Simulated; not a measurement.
## Ca₄Al₆O₁₃, one structure, two calculations

Cell: a Materials Project structure (computed, not necessarily an observed phase), ions relaxed with PBE at fixed cell.

Space group I-43m (No. 217); a = 8.8041 Å.

```
site  Wyckoff  site symmetry       x       y       z
  Ca       8c            .3m  0.3472  0.6528  0.3472
  Al      12d           -4..  0.0000  0.5000  0.2500
 O11       2a           -43m  0.0000  0.0000  0.0000
 O12      24g            ..m  0.1391  0.4078  0.1391
```

One atom of each set is listed; the run and its k-mesh use a cell of 23 atoms with edges of 7.62, 7.62, 7.62 Å.

First run. Method: Kohn–Sham DFT, PBE, plane waves and PAW, scalar-relativistic, 420 eV cutoff, Γ-centred 4×4×4 k-points, Fermi–Dirac smearing 0.02 eV.

| site | V_zz (10²¹ V/m²) | η |
| --- | --- | --- |
| Ca | -3.87 | 0.00 |
| Al | 0.26 | 0.00 |
| O12 | 2.75 | 0.61 |

Second run. The same atoms and settings, except that the functional is r2SCAN and the cutoff is 500 eV.

Problem. What does the second run give?

Solution. 

| site | V_zz | η | change of V_zz |
| --- | --- | --- | --- |
| Ca | -3.98 | 0.00 | -0.11 |
| Al | 0.27 | 0.00 | +0.01 |
| O12 | 2.57 | 0.46 | -0.18 |

The largest change of V_zz is on O12, from 2.75 to 2.57. In per cent, |V_zz| changes by +3 on Ca, -6 on O (all sites that start above 0.5). Sites without a gradient aren't listed.

For the second run: The largest force is 0.3 eV/Å, so the atoms aren't at the calculated equilibrium and relaxing them would move these values. With these PAW files V_zz is typically within 2 to 3 % of all-electron values, but misses above 10 % occur on Al.

Of two timed runs behind this (inputs of 23 atoms), the shorter took 54 s of wall time and the longer 61 s, on one thread of Arm Neoverse V2. Launch command: `dft run input.yaml --threads 1 --pin off --max-ram 2560MiB --backend cpu --events-out ev --progress --plain --runs-dir out`. The hosts were shared with other jobs. The program was a development build.
